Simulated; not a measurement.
Runs of the program on NaNiO2. Symmetry: C2/m, No. 12, monoclinic system. The conventional cell has a = 5.330 Å, b = 2.860 Å, c = 5.590 Å, α = 90.00°, β = 110.50°, γ = 90.00°. Ni (site symmetry 2/m) is surrounded by 6 O at 1.95 to 2.17 Å. Na (site symmetry 2/m) has 6 O at 2.29 to 2.34 Å as nearest neighbours. Around O (site symmetry m) lie 3 Ni at 1.95 to 2.17 Å.

| level | cutoff (eV) | gap on the mesh (eV) | pressure (GPa) | moment (μB) | largest force (eV/Å) |
| --- | --- | --- | --- | --- | --- |
| r2SCAN50 | 500 | 4.38 | -11.5 | 1.00 | 1.54 |
| B3LYP | 420 | 2.13 | (b) | 1.00 | 1.17 |
| HSE06 | 420 | 1.78 | (a) | 1.00 | 1.40 |
| HF | 420 | 12.46 | -9.3 | 1.00 | 1.96 |

Alike in all rows: task band structure; potentials or basis built-in PAW; spin collinear, ferromagnetic start; cell as given; k mesh 6 × 6 × 3; smearing fermi-dirac 0.05 eV; the mesh is coarse, so values aren't converged.

Task: Fill in the values left out.

Result: (a) -7.4; (b) -3.2.

Caveats: all runs use coarse meshes; the magnetic or orbital state may not be the lowest; a cell with one magnetic atom can't hold antiferromagnetic order, which such compounds often take; the PAW data sets come from PBE, with cores solved anew for the run's functional, which leaves a small shift of forces and pressure; forces of over 1 eV/Å show positions far from the minimum, so gaps and moduli don't describe the material at rest; the thresholds are loose for stress; the k mesh misses the band edges, so the gap on the mesh is wider than the one along the path (some runs).

Wall times with 4 atoms in the input: B3LYP band structure, 2.5 min; HSE06 band structure, 2.5 min; HF band structure, 5.4 min; r2SCAN50 band structure, 6.5 min. They ran on 2 threads of AMD EPYC 9R45 (Zen 5) or Intel Xeon Platinum 8488C (Sapphire Rapids). Launch command: `dft run input.yaml --threads 2 --pin off --max-ram 5632MiB --backend cpu --events-out ev --progress --plain --runs-dir out`. Each time covers all that its run computed. The hosts were shared with other jobs. The program was a development build.
